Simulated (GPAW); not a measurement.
# Al (Fm-3m) in GPAW: settings compared

One crystal, Al, is run at these levels: PBE, PBEsol+D3(BJ), RPBE+D3; tasks: band structure, equation of state.

All numbers are computed with GPAW 26.7.0; they aren't measurements. Logs are shortened: lines on timing, memory, paths and dates and some standing lists are left out, and cuts for length are marked. The log counts tension as positive stress, the text compression.

**Measured values to compare with.**

“The interpretation of polycrystalline coherent inelastic neutron scattering from aluminium”, 2013, pmc:3831299 quotes, for a bulk crystal of Al: bulk modulus 76.9 GPa.

The results are compared with them further down.

## 1. Starting point

The structure is cubic, space group Fm-3m (No. 225). The conventional cell has a = 4.050 Å, b = 4.050 Å, c = 4.050 Å, α = 90.00°, β = 90.00°, γ = 90.00°. Al (site symmetry m-3m) is surrounded by 12 Al at 2.86 Å.

## 2. Band structure, PBE

File run.py:

```python
from ase.dft.bandgap import bandgap
from ase.io import write
from ase.spacegroup import crystal
from ase.units import GPa
from gpaw import GPAW, PW

# Al 4a
atoms = crystal(['Al'],
                basis=[[0.0, 0.0, 0.0]],
                spacegroup=225, setting=1,  # Fm-3m
                cellpar=[4.04961, 4.04961, 4.04961, 90.0, 90.0, 90.0],
                primitive_cell=True)

calc = GPAW(mode=PW(600),
            xc='PBE',
            kpts={'size': (11, 11, 11), 'gamma': True},
            occupations={'name': 'fermi-dirac', 'width': 0.05},
            nbands=7,
            convergence={'density': 1e-05, 'energy': 1e-05},
            maxiter=150,
            txt='gpaw.txt')
atoms.calc = calc
energy = atoms.get_potential_energy()
forces = atoms.get_forces()
stress = atoms.get_stress()
calc.write('gs.gpw')
write('result.traj', atoms)
print(f'Energy: {energy:.6f} eV')
print('Forces (eV/A):')
print(forces.round(4))
print('Stress (GPa):', (stress / GPa).round(3))
print('Fermi level:', round(calc.get_fermi_level(), 4), 'eV')
print(f'Gap: {bandgap(calc)[0]:.4f} eV, direct: {bandgap(calc, direct=True)[0]:.4f} eV')

path = atoms.cell.bandpath('GXWKGLUWLK,UX', npoints=100, eps=1e-4)
bs_calc = calc.fixed_density(kpts=path, symmetry='off', nbands=13,
                             convergence={'bands': 'CBM+6.0', 'eigenstates': 1e-6}, txt='bands.txt')
bs = bs_calc.band_structure()
bs.write('bs.json')
print(f'Gap on the path: {bandgap(bs_calc)[0]:.4f} eV')
```

Potentials or basis: GPAW PAW data sets (gpaw-data 1.2.1), pw.

Started as:

```bash
$ OMP_NUM_THREADS=1 python run.py
```

gpaw.txt:

```text
__  _  _
 | _ |_)|_||  |
 |__||  | ||/\| - 26.7.0

Input parameters:
  mode=PW(ecut=600.0),
  convergence={'density': 1e-05, 'energy': 1e-05},
  kpts=MonkhorstPack(size=(11, 11, 11), gamma=True),
  maxiter=150,
  nbands=7,
  occupations=Occupations(name='fermi-dirac', width=0.05),
  xc=XC(name='PBE')

Diagonalizing LCAO Hamiltonian
Converting LCAO to pw mode

       Al

Atoms  # Å, Bohr magnetons
|   | symbol |        x |        y |        z |    initial magnetic moments |
|---|--------|----------|----------|----------|-----------------------------|
| 0 |     Al | 0.000000 | 0.000000 | 0.000000 | ( 0.0000,  0.0000,  0.0000) |

Unit cell  # Å
| periodic |        x |        y |        z |  lengths |    angles |
|----------|----------|----------|----------|----------|-----------|
|      yes | 0.000000 | 2.024805 | 2.024805 | 2.863507 | 60.000000 |
|      yes | 2.024805 | 0.000000 | 2.024805 | 2.863507 | 60.000000 |
|      yes | 2.024805 | 2.024805 | 0.000000 | 2.863507 | 60.000000 |

Number of symmetries: 48
Symmetry operations  # r_c * U_cc + t_c -> r_c
|    | kind |            matrix            |
|----|------|------------------------------|
|  0 |  σ   |  1, 0, 0,  1, 0,-1,  1,-1, 0 |
|  1 |  C2  |  1, 0, 0,  1,-1, 0,  1, 0,-1 |
|  2 |  E   |  1, 0, 0,  0, 1, 0,  0, 0, 1 |
|  3 |  σ   |  1, 0, 0,  0, 0, 1,  0, 1, 0 |
|  4 |  C4  |  1, 0,-1,  1, 0, 0,  1,-1, 0 |
|  5 |  S6  |  1, 0,-1,  1,-1, 0,  1, 0, 0 |
|  6 |  σ   |  1, 0,-1,  0, 1,-1,  0, 0,-1 |
|  7 |  C3  |  1, 0,-1,  0, 0,-1,  0, 1,-1 |
|  8 |  S6  |  1,-1, 0,  1, 0, 0,  1, 0,-1 |
|  9 |  C4  |  1,-1, 0,  1, 0,-1,  1, 0, 0 |
| 10 |  C3  |  1,-1, 0,  0,-1, 1,  0,-1, 0 |
| 11 |  σ   |  1,-1, 0,  0,-1, 0,  0,-1, 1 |
| 12 |  σ   |  0, 1, 0,  1, 0, 0,  0, 0, 1 |
| 13 |  C4  |  0, 1, 0,  0, 1,-1, -1, 1, 0 |
| 14 |  C3  |  0, 1, 0,  0, 0, 1,  1, 0, 0 |
| 15 |  S6  |  0, 1, 0, -1, 1, 0,  0, 1,-1 |
| 16 |  C2  |  0, 1,-1,  1, 0,-1,  0, 0,-1 |
| 17 |  σ   |  0, 1,-1,  0, 1, 0, -1, 1, 0 |
| 18 |  S4  |  0, 1,-1,  0, 0,-1,  1, 0,-1 |
| 19 |  C4  |  0, 1,-1, -1, 1, 0,  0, 1, 0 |
| 20 |  C3  |  0, 0, 1,  1, 0, 0,  0, 1, 0 |
| 21 |  σ   |  0, 0, 1,  0, 1, 0,  1, 0, 0 |
| 22 |  S6  |  0, 0, 1,  0,-1, 1, -1, 0, 1 |
| 23 |  C4  |  0, 0, 1, -1, 0, 1,  0,-1, 1 |
| 24 |  S4  |  0, 0,-1,  1, 0,-1,  0, 1,-1 |
| 25 |  C3  |  0, 0,-1,  0, 1,-1,  1, 0,-1 |
| 26 |  C2  |  0, 0,-1,  0,-1, 0, -1, 0, 0 |
| 27 |  S6  |  0, 0,-1, -1, 0, 0,  0,-1, 0 |
| 28 |  S4  |  0,-1, 1,  1,-1, 0,  0,-1, 0 |
| 29 |  C4  |  0,-1, 1,  0, 0, 1, -1, 0, 1 |
| 30 |  C2  |  0,-1, 1,  0,-1, 0,  1,-1, 0 |
| 31 |  σ   |  0,-1, 1, -1, 0, 1,  0, 0, 1 |
| 32 |  C3  |  0,-1, 0,  1,-1, 0,  0,-1, 1 |
| 33 |  S6  |  0,-1, 0,  0, 0,-1, -1, 0, 0 |
| 34 |  S4  |  0,-1, 0,  0,-1, 1,  1,-1, 0 |
| 35 |  C2  |  0,-1, 0, -1, 0, 0,  0, 0,-1 |
| 36 |  C2  | -1, 1, 0,  0, 1, 0,  0, 1,-1 |
| 37 |  S6  | -1, 1, 0,  0, 1,-1,  0, 1, 0 |
| 38 |  S4  | -1, 1, 0, -1, 0, 1, -1, 0, 0 |
| 39 |  C3  | -1, 1, 0, -1, 0, 0, -1, 0, 1 |
| 40 |  S6  | -1, 0, 1,  0, 0, 1,  0,-1, 1 |
| 41 |  C2  | -1, 0, 1,  0,-1, 1,  0, 0, 1 |
| 42 |  C3  | -1, 0, 1, -1, 1, 0, -1, 0, 0 |
| 43 |  S4  | -1, 0, 1, -1, 0, 0, -1, 1, 0 |
| 44 |  C2  | -1, 0, 0,  0, 0,-1,  0,-1, 0 |
| 45 |  i   | -1, 0, 0,  0,-1, 0,  0, 0,-1 |
| 46 |  σ   | -1, 0, 0, -1, 1, 0, -1, 0, 1 |
| 47 |  C2  | -1, 0, 0, -1, 0, 1, -1, 1, 0 |

BZ-sampling:
  Number of BZ points: 1331
  Number of IBZ points: 56

  Monkhorst-Pack size: [11, 11, 11]
  Monkhorst-Pack shift: [0, 0, 0]

K-points  # in reciprocal-cell coordinates
|     |                                coordinates |     weight |
|-----|--------------------------------------------|------------|
|   0 | (  0.00000000,   0.00000000,   0.00000000) | 0.00075131 |
|   1 | (  0.09090909,   0.09090909,   0.00000000) | 0.00450789 |
|   2 | (  0.09090909,   0.09090909,   0.09090909) | 0.00601052 |
|   3 | (  0.18181818,   0.09090909,   0.09090909) | 0.00901578 |
|   4 | (  0.18181818,   0.18181818,   0.00000000) | 0.00450789 |
|   5 | (  0.18181818,   0.18181818,   0.09090909) | 0.01803156 |
|   6 | (  0.18181818,   0.18181818,   0.18181818) | 0.00601052 |
|   7 | (  0.27272727,   0.18181818,   0.09090909) | 0.01803156 |
|   8 | (  0.27272727,   0.18181818,   0.18181818) | 0.01803156 |
|   9 | (  0.27272727,   0.27272727,   0.00000000) | 0.00450789 |
| ... |                                            |            |
|  55 | (  0.45454545,   0.45454545,   0.45454545) | 0.00601052 |

Plane wave coefficients: 564
Cutoff: 600.0 eV

Spin-components: 1 (collinear spins)
Bands:           7
Projectors:      5
Spin-degeneracy: 2
Datatype:        complex128

Parallelization:
  kpt:    1
  domain: 1
  band:   1

Density:
  Valence electrons: 3.0
  Components: 1
  Grid points: [18 18 18]
  Charge: 0.0  # |e|

Potential:
  Grid points: [18 18 18]

species:
  Al:
    name:    Aluminium
    Z:       13.0
    valence: 3
    core:    10
    charge:  0.0  # [|e|]
    compensation charges:
      type: gauss
      rc: 0.34  # [Å]
      lmax: 2
    cutoffs:
      filter: 1.91  # [Å]
      core: 2.36  # [Å]
    projectors
    | kind |    occ | energy [eV] | rcut [Å] |
    |------|--------|-------------|----------|
    |   3s |  2.000 |      -7.753 |    1.085 |
    |   3p |  1.000 |      -2.712 |    1.085 |
    |    s |        |      19.459 |    1.085 |
    |    p |        |      24.499 |    1.085 |
    |    d |        |       0.000 |    1.085 |

    Using partial waves for Al as LCAO basis

Reference energy: -6603.423265  # eV

eigensolver:
  PPCG
  Converge bands: occupied
  niter=2

density mixing:
  MSR1-Mixer
  Pratt-step length: 0.05
  Maximum mixing coefficient: 0.75
  Old densities: 10
  SVD Regularization: 0.005
  Good broyden scale: 1.0
  Trust region scale: 1.0
  Backstep threshold: 4.0
  History deletion threshold: 6.0
  Fourier metric: weight=20.0, sigma=0.015

occupation numbers:
  Fermi-Dirac:
    width: 0.0500  # eV

poisson solver:
  ecut: 4800.0  # eV

xc functional:
  name: PBE with 2 nearest neighbor stencil

convergence criteria:
- Maximum integral of absolute [dens]ity change: 1e-05 electrons / valence electron
- Maximum [total energy] change in last 3 cyles: 1e-05 eV / valence electron
- Maximum integral of absolute [eigenst]ate change: 4e-08 eV^2 / valence electron
maximum number of iterations: 150

SCF iterations
|iter     | |      energy | eigst |  dens |
|---------|-|-------------|-------|-------|
|iter:   1| |   -3.745420 | -0.24 |       |
|iter:   2| |   -3.745608 | -3.50 | -0.97 |
|iter:   3| |   -3.745285 | -3.41 | -1.00 |
|iter:   4| |   -3.745555 | -4.04 | -1.55 |
|iter:   5| |   -3.745561 | -6.04 | -2.93 |
|iter:   6| |   -3.745562c| -6.56 | -3.35 |
|iter:   7| |   -3.745562c| -8.58c| -4.63 |
|iter:   8| |   -3.745562c| -9.15c| -5.11c|

Converged in 8 steps
Energy contributions relative to reference atoms: (reference = -6603.423265)

Energy contributions:
  Kinetic:           3.525570
  Coulomb:          -1.672741
  Zero:             -0.006300
  External:          0.000000
  Xc:               -5.590088
  Entropy:          -0.004007
  Spinorbit:         0.000000
  ----------------------------
  Free energy:      -3.747566
  Extrapolated:     -3.745562

dipole moment: (-6.948272, -6.948272, -6.948272)  # |e|*Ang

Fermi level: 7.112
Eigenvalues  # (at kpt = [0.000, 0.000, 0.000])
| band index |      eig [eV] | occ [0-2] |
|------------|---------------|-----------|
|          0 |        -3.995 |     2.000 |
|          1 |        19.693 |     0.000 |
|          2 |        19.693 |     0.000 |
|          3 |        19.693 |     0.000 |
|          4 |        21.141 |     0.000 |
|          5 |        21.141 |     0.000 |
|          6 |        21.141 |     0.000 |

No gap
No difference between direct/indirect transitions

Forces  # eV/Ang
|       x |       y |        z |
|---------|---------|----------|
| 0.00000 | 0.00000 | -0.00000 |  # Al   0

Stress tensor  # eV/Ang^3
|         x |         y |         z |
|-----------|-----------|-----------|
|  0.001890 | -0.000000 |  0.000000 |
| -0.000000 |  0.001890 | -0.000000 |
|  0.000000 | -0.000000 |  0.001890 |

# Writing to gs.gpw (mode='')
```

Run time: 14 s. Hardware: 1 thread of Arm Neoverse V1, shared host; peak memory 0.15 GiB.

Results:

* Free energy: -3.7476 eV
* Pressure: -0.3 GPa
* Band gap along the path: none (metal or under the smearing width)

Levels at the corners of the path, in eV from the Fermi level:
| point | band 1 | band 2 | band 3 | band 4 | band 5 |
| --- | --- | --- | --- | --- | --- |
| Γ | -11.11 | 12.58 | 12.58 | 12.58 | 14.03 |
| X | -2.92 | -1.61 | 5.24 | 5.56 | 5.56 |
| W | -0.85 | -0.85 | 0.17 | 1.07 | 15.80 |
| K | -1.89 | -1.36 | -0.42 | 6.53 | 8.17 |
| Γ | -11.11 | 12.58 | 12.58 | 12.58 | 14.03 |
| L | -4.58 | -4.38 | 11.35 | 11.35 | 11.42 |
| U | -1.89 | -1.36 | -0.42 | 6.53 | 8.17 |
| W | -0.85 | -0.85 | 0.17 | 1.07 | 15.80 |
| L | -4.58 | -4.38 | 11.35 | 11.35 | 11.42 |
| K | -1.89 | -1.36 | -0.42 | 6.53 | 8.17 |
| U | -1.89 | -1.36 | -0.42 | 6.53 | 8.17 |
| X | -2.92 | -1.61 | 5.24 | 5.56 | 5.56 |

## 3. Equation of state, PBEsol+D3(BJ)

File run.py:

```python
import spglib
from ase import Atoms
from ase.calculators.mixing import SumCalculator
from ase.eos import EquationOfState
from ase.io import Trajectory, read
from ase.units import GPa
from dftd3.ase import DFTD3
from gpaw import GPAW, PW, setup_paths

setup_paths.insert(0, '.')

atoms = read('Al.cif')
cell, positions, numbers = spglib.find_primitive(
    (atoms.cell[:], atoms.get_scaled_positions(), atoms.numbers), symprec=1e-4)
atoms = Atoms(numbers, cell=cell, scaled_positions=positions, pbc=True)

traj = Trajectory('eos.traj', 'w')
volumes, energies = [], []
for x in [0.94, 0.96, 0.98, 1.0, 1.02, 1.04, 1.06]:
    a = atoms.copy()
    a.set_cell(atoms.cell * x**(1 / 3), scale_atoms=True)
    calc = GPAW(mode=PW(600),
                xc='PBEsol',
                kpts={'size': (11, 11, 11), 'gamma': True},
                occupations={'name': 'fermi-dirac', 'width': 0.05},
                nbands=7,
                convergence={'density': 1e-05, 'energy': 1e-05},
                maxiter=150,
                txt=f'eos-{x:.2f}.txt')
    a.calc = SumCalculator([calc, DFTD3(method='pbesol', damping='d3bj')])
    energies.append(a.get_potential_energy())
    volumes.append(a.get_volume())
    p = -a.get_stress()[:3].mean() / GPa
    calc.write(f'eos-{x:.2f}.gpw')
    traj.write(a)
    print(f'{x:.2f} {volumes[-1]:10.4f} A^3 {energies[-1]:14.6f} eV {p:9.3f} GPa', flush=True)

v0, e0, B = EquationOfState(volumes, energies, eos='birchmurnaghan').fit()
print(f'V0 = {v0:.4f} A^3, E0 = {e0:.6f} eV, B0 = {B / GPa:.2f} GPa')
```

File Al.cif:

```cif
data_Al
_cell_length_a 4.04961000
_cell_length_b 4.04961000
_cell_length_c 4.04961000
_cell_angle_alpha 90.00000000
_cell_angle_beta 90.00000000
_cell_angle_gamma 90.00000000
_space_group_name_H-M_alt 'Fm-3m'
_space_group_name_Hall '-F 4 2 3'
_space_group_IT_number 225
loop_
_space_group_symop_operation_xyz
'x,y,z'
'-x,-y,-z'
'-y,x,z'
'y,-x,-z'
'-x,-y,z'
'x,y,-z'
'y,-x,z'
'-y,x,-z'
'x,-y,-z'
'-x,y,z'
'-y,-x,-z'
'y,x,z'
'-x,y,-z'
'x,-y,z'
'y,x,-z'
'-y,-x,z'
'z,x,y'
'-z,-x,-y'
'z,-y,x'
'-z,y,-x'
'z,-x,-y'
'-z,x,y'
'z,y,-x'
'-z,-y,x'
'-z,x,-y'
'z,-x,y'
'-z,-y,-x'
'z,y,x'
'-z,-x,y'
'z,x,-y'
'-z,y,x'
'z,-y,-x'
'y,z,x'
'-y,-z,-x'
'x,z,-y'
'-x,-z,y'
'-y,z,-x'
'y,-z,x'
'-x,z,y'
'x,-z,-y'
'-y,-z,x'
'y,z,-x'
'-x,-z,-y'
'x,z,y'
'y,-z,-x'
'-y,z,x'
'x,-z,y'
'-x,z,-y'
'x,y+1/2,z+1/2'
'-x,-y+1/2,-z+1/2'
'-y,x+1/2,z+1/2'
[... 62 lines left out ...]
'-z+1/2,-x,-y+1/2'
'z+1/2,-y,x+1/2'
'-z+1/2,y,-x+1/2'
'z+1/2,-x,-y+1/2'
'-z+1/2,x,y+1/2'
'z+1/2,y,-x+1/2'
'-z+1/2,-y,x+1/2'
'-z+1/2,x,-y+1/2'
'z+1/2,-x,y+1/2'
'-z+1/2,-y,-x+1/2'
'z+1/2,y,x+1/2'
'-z+1/2,-x,y+1/2'
'z+1/2,x,-y+1/2'
'-z+1/2,y,x+1/2'
'z+1/2,-y,-x+1/2'
'y+1/2,z,x+1/2'
'-y+1/2,-z,-x+1/2'
'x+1/2,z,-y+1/2'
'-x+1/2,-z,y+1/2'
'-y+1/2,z,-x+1/2'
'y+1/2,-z,x+1/2'
'-x+1/2,z,y+1/2'
'x+1/2,-z,-y+1/2'
'-y+1/2,-z,x+1/2'
'y+1/2,z,-x+1/2'
'-x+1/2,-z,-y+1/2'
'x+1/2,z,y+1/2'
'y+1/2,-z,-x+1/2'
'-y+1/2,z,x+1/2'
'x+1/2,-z,y+1/2'
'-x+1/2,z,-y+1/2'
'x+1/2,y+1/2,z'
'-x+1/2,-y+1/2,-z'
'-y+1/2,x+1/2,z'
'y+1/2,-x+1/2,-z'
'-x+1/2,-y+1/2,z'
'x+1/2,y+1/2,-z'
'y+1/2,-x+1/2,z'
'-y+1/2,x+1/2,-z'
'x+1/2,-y+1/2,-z'
'-x+1/2,y+1/2,z'
'-y+1/2,-x+1/2,-z'
'y+1/2,x+1/2,z'
'-x+1/2,y+1/2,-z'
'x+1/2,-y+1/2,z'
'y+1/2,x+1/2,-z'
'-y+1/2,-x+1/2,z'
'z+1/2,x+1/2,y'
'-z+1/2,-x+1/2,-y'
'z+1/2,-y+1/2,x'
'-z+1/2,y+1/2,-x'
'z+1/2,-x+1/2,-y'
'-z+1/2,x+1/2,y'
'z+1/2,y+1/2,-x'
'-z+1/2,-y+1/2,x'
'-z+1/2,x+1/2,-y'
'z+1/2,-x+1/2,y'
'-z+1/2,-y+1/2,-x'
'z+1/2,y+1/2,x'
'-z+1/2,-x+1/2,y'
'z+1/2,x+1/2,-y'
'-z+1/2,y+1/2,x'
'z+1/2,-y+1/2,-x'
'y+1/2,z+1/2,x'
'-y+1/2,-z+1/2,-x'
'x+1/2,z+1/2,-y'
'-x+1/2,-z+1/2,y'
'-y+1/2,z+1/2,-x'
'y+1/2,-z+1/2,x'
'-x+1/2,z+1/2,y'
'x+1/2,-z+1/2,-y'
'-y+1/2,-z+1/2,x'
'y+1/2,z+1/2,-x'
'-x+1/2,-z+1/2,-y'
'x+1/2,z+1/2,y'
'y+1/2,-z+1/2,-x'
'-y+1/2,z+1/2,x'
'x+1/2,-z+1/2,y'
'-x+1/2,z+1/2,-y'
loop_
_atom_site_label
_atom_site_type_symbol
_atom_site_symmetry_multiplicity
_atom_site_Wyckoff_symbol
_atom_site_fract_x
_atom_site_fract_y
_atom_site_fract_z
_atom_site_occupancy
Al1 Al 4 a 0.0000000000 0.0000000000 0.0000000000 1
```

Potentials or basis: PAW data sets generated in the run's folder for this functional, pw.

Started as:

```bash
$ gpaw-setup -f PBEsol Al
$ OMP_NUM_THREADS=1 python run.py
```

Wall time 39 s (1 thread of Arm Neoverse V1, shared host); peak memory 0.16 GiB.

It converged, with:

* Equilibrium volume: 15.63 Å³/atom (rough: see the caveat)
* Bulk modulus: 92 GPa (rough)

Energy against volume, from the lowest point:
| volume (Å³/atom) | energy (meV/atom) |
| --- | --- |
| 15.607 | 0.00 |
| 15.939 | 1.73 |
| 16.271 | 7.09 |
| 16.603 | 15.70 |
| 16.935 | 27.20 |
| 17.267 | 41.26 |
| 17.599 | 57.60 |

Caveat: the minimum lies near or beyond the end of the volumes run.

## 4. Equation of state, RPBE+D3

run.py, as its differences from that of step 3:

```diff
@@ -1,3 +1 @@
-import spglib
-from ase import Atoms
 from ase.calculators.mixing import SumCalculator
@@ -7,10 +5,5 @@
 from dftd3.ase import DFTD3
-from gpaw import GPAW, PW, setup_paths
+from gpaw import GPAW, PW
 
-setup_paths.insert(0, '.')
-
-atoms = read('Al.cif')
-cell, positions, numbers = spglib.find_primitive(
-    (atoms.cell[:], atoms.get_scaled_positions(), atoms.numbers), symprec=1e-4)
-atoms = Atoms(numbers, cell=cell, scaled_positions=positions, pbc=True)
+atoms = read('Al.xyz')
 
@@ -22,3 +15,3 @@
     calc = GPAW(mode=PW(600),
-                xc='PBEsol',
+                xc='RPBE',
                 kpts={'size': (11, 11, 11), 'gamma': True},
@@ -29,3 +22,3 @@
                 txt=f'eos-{x:.2f}.txt')
-    a.calc = SumCalculator([calc, DFTD3(method='pbesol', damping='d3bj')])
+    a.calc = SumCalculator([calc, DFTD3(method='rpbe', damping='d3zero')])
     energies.append(a.get_potential_energy())
```

File Al.xyz:

```xyz
1
Lattice="0.0000000000 2.0248050000 2.0248050000 2.0248050000 0.0000000000 2.0248050000 2.0248050000 2.0248050000 0.0000000000" Properties=species:S:1:pos:R:3 pbc="T T T"
Al     0.0000000000      0.0000000000      0.0000000000
```

Potentials or basis: the program's PAW data sets (release 1.2.1) made for this functional, pw.

Started as:

```bash
$ OMP_NUM_THREADS=1 python run.py
```

Run time: 38 s. Hardware: 1 thread of Arm Neoverse V1, shared host; peak memory 0.16 GiB.

The run converged. Its results:

```yaml
Equilibrium_volume: 16.20 Å³/atom
Bulk_modulus: 84 GPa
Pressure_derivative_of_the_bulk_modulus: 4.5
```

Energy against volume, from the lowest point:
| volume (Å³/atom) | energy (meV/atom) |
| --- | --- |
| 15.607 | 6.04 |
| 15.939 | 1.07 |
| 16.271 | 0.00 |
| 16.603 | 2.43 |
| 16.935 | 7.99 |
| 17.267 | 16.34 |
| 17.599 | 27.17 |

## 5. Comparison with measurements

Step 4. Against the measured bulk modulus of Al, 76.9 GPa (quoted in “The interpretation of polycrystalline coherent inelastic neutron scattering from aluminium”, 2013, pmc:3831299), the calculated 84 GPa is off by +9.5 %. The fit is for a static lattice scaled at fixed shape and fixed fractional positions. The cell as given is a measured one (16.60 Å³/atom); RPBE+D3 puts the equilibrium volume -2.4 % from it, thermal expansion not counted.
